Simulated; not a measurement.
ScS:

```xyz
2
Lattice="0.0000 2.5830 2.5830 2.5830 0.0000 2.5830 2.5830 2.5830 0.0000" Properties=species:S:1:pos:R:3 pbc="T T T"
Sc    2.5830    2.5830    2.5830
S     0.0000    0.0000    0.0000
```

Program: an electronic-structure code. Alike in all runs: task single point; potentials or basis built-in PAW; no spin polarisation; cell as given; k mesh 9 × 9 × 9; cutoff (eV) 420.

Question: Order these runs on this cell by their pressure, lowest first.
A. level PBEsol; smearing gaussian 0.05 eV
B. level PBE; smearing gaussian 0.1 eV
C. level LDA; smearing gaussian 0.02 eV

Answer: C (-4.4 GPa), A (-1.3 GPa), B (3.1 GPa).

Caveats: the PAW data sets come from PBE, with cores solved anew for the run's functional, which leaves a small shift of forces and pressure (some runs).

Cost: 3 timed runs behind this (inputs of 2 atoms) took 0.69 to 0.81 s of wall time each, on 2 threads of Arm Neoverse V1. The hosts were shared, so the times are rough. The program was a development build.
